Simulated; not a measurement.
Cell and atoms are relaxed with the symmetry kept. Start:

```cif
data_structure
_symmetry_space_group_name_H-M 'P-3m1'
_symmetry_Int_Tables_number 164
_cell_length_a 3.7060
_cell_length_b 3.7060
_cell_length_c 6.5996
_cell_angle_alpha 90.000
_cell_angle_beta 90.000
_cell_angle_gamma 120.000
_cell_volume 78.50
loop_
_atom_site_label
_atom_site_type_symbol
_atom_site_symmetry_multiplicity
_atom_site_Wyckoff_symbol
_atom_site_fract_x
_atom_site_fract_y
_atom_site_fract_z
_atom_site_occupancy
Li1 Li 1 b 0.00000 0.00000 0.50000 1
Hf1 Hf 1 a 0.00000 0.00000 0.00000 1
Se1 Se 2 d 0.33333 0.66667 0.24830 1
```

Computed with DFT PBE, scalar-relativistic, plane waves, PAW.

Plane waves to 420 eV, a k mesh through Γ of 15×15×6 on the computed 4-atom cell and Gaussian smearing (0.10 eV); no spin polarisation.

**Question.** What does it relax to?

**Answer.** The volume increases by 0.31 Å³/atom to 19.94 Å³/atom, and the energy falls by 2.3 meV/atom. Final structure:
```
Li Hf Se
1.0
     3.71502    0.00000    0.00000
    -1.85751    3.21730    0.00000
     0.00000    0.00000    6.67288
Li Hf Se
1 1 2
Direct
  0.00000 0.00000 0.50000
  0.00000 0.00000 0.00000
  0.33333 0.66667 0.24923
  0.66667 0.33333 0.75077
```

Spin–orbit coupling is left out, which can shift energies with elements as heavy as these. Spin polarisation was left out, and a magnetic state may lie lower.

Time and hardware: the PBE cell relaxation behind this (4 atoms in its input) needed 1.8 min on one thread (processor not recorded). The program was a development build.
